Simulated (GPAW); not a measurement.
Runs of GPAW 26.7.0 on KI. It takes space group Fm-3m (No. 225, cubic). The conventional cell has a = 7.066 Å, b = 7.066 Å, c = 7.066 Å, α = 90.00°, β = 90.00°, γ = 90.00°. Around I (site symmetry m-3m) lie 6 K at 3.53 Å. K (site symmetry m-3m) has 6 I at 3.53 Å as nearest neighbours. 

| task | level | spin | cell | optimizer | fmax | max steps | convergence | band path | gap on the mesh (eV) | pressure (GPa) | relaxed volume (Å³/atom) |
| --- | --- | --- | --- | --- | --- | --- | --- | --- | --- | --- | --- |
| relaxation of cell and atoms | PBEsol | off | relaxed | BFGS | 0.02 eV/Å | 60 | density=1e-05 forces=0.0001 | - | 3.89 | 0.0 | (c) |
| band structure | PBEsol | SOC, no magnetisation | as given | - | - | - | - | GXWKGLUWLK,UX | 3.45 | -0.3 | - |
| relaxation of cell and atoms | PBEsol+D3 | off | relaxed | BFGS | 0.02 eV/Å | 60 | density=1e-05 forces=0.0001 | - | 3.96 | 0.0 | 41.50 |
| relaxation of cell and atoms | PBEsol+D4 | off | relaxed | BFGS | 0.02 eV/Å | 60 | density=1e-05 forces=0.0001 | - | 3.96 | 0.1 | (b) |
| relaxation of cell and atoms | PBEsol+D3(BJ)+ATM | off | relaxed | BFGS | 0.02 eV/Å | 60 | density=1e-05 forces=0.0001 | - | 4.03 | 0.0 | (a) |
| relaxation of cell and atoms | PBEsol+D3(BJ) | off | relaxed | BFGS | 0.02 eV/Å | 60 | density=1e-05 forces=0.0001 | - | 4.05 | 0.0 | 40.05 |
| band structure | PBEsol | off | as given | - | - | - | - | GXWKGLUWLK,UX | 3.83 | -0.3 | - |

Alike in all rows: potentials or basis PAW data sets generated in the run's folder for this functional, pw; k mesh 7 × 7 × 7; cutoff (eV) 600; smearing fermi-dirac 0.05 eV.

Task: Estimate the missing entries.

Result: (a) 40.27; (b) 41.49; (c) 42.92.

Caveats: spin-orbit coupling is left out, which moves the levels of the heavy elements (some runs); the real-space grid changes only in steps as the cell moves (some runs); spin-orbit coupling was added after a scalar SCF, so levels and gaps hold it while energy, forces, pressure and moments don't (some runs); this program's spin-orbit splittings come out too wide for heavy elements (some runs).

A k mesh can miss the band edges, and rows without SOC leave out spin-orbit coupling on I.

Runs at the PBE level aren't shown here.

Run times: 7 timed runs behind this (inputs of 2 atoms) took 26 s to 1.9 min of wall time each (median 34 s), on one thread of Arm Neoverse V2 or Intel Xeon 6975P-C (Granite Rapids). Of these: PBEsol cell relaxation, 26 s; PBEsol+D3 cell relaxation, 34 s; PBEsol+D3(BJ) cell relaxation, 34 s; PBEsol+D4 cell relaxation, 45 s; PBEsol band structure (2 runs), 1.9 min each. This isn't a like-for-like benchmark. The hosts were shared with other jobs.
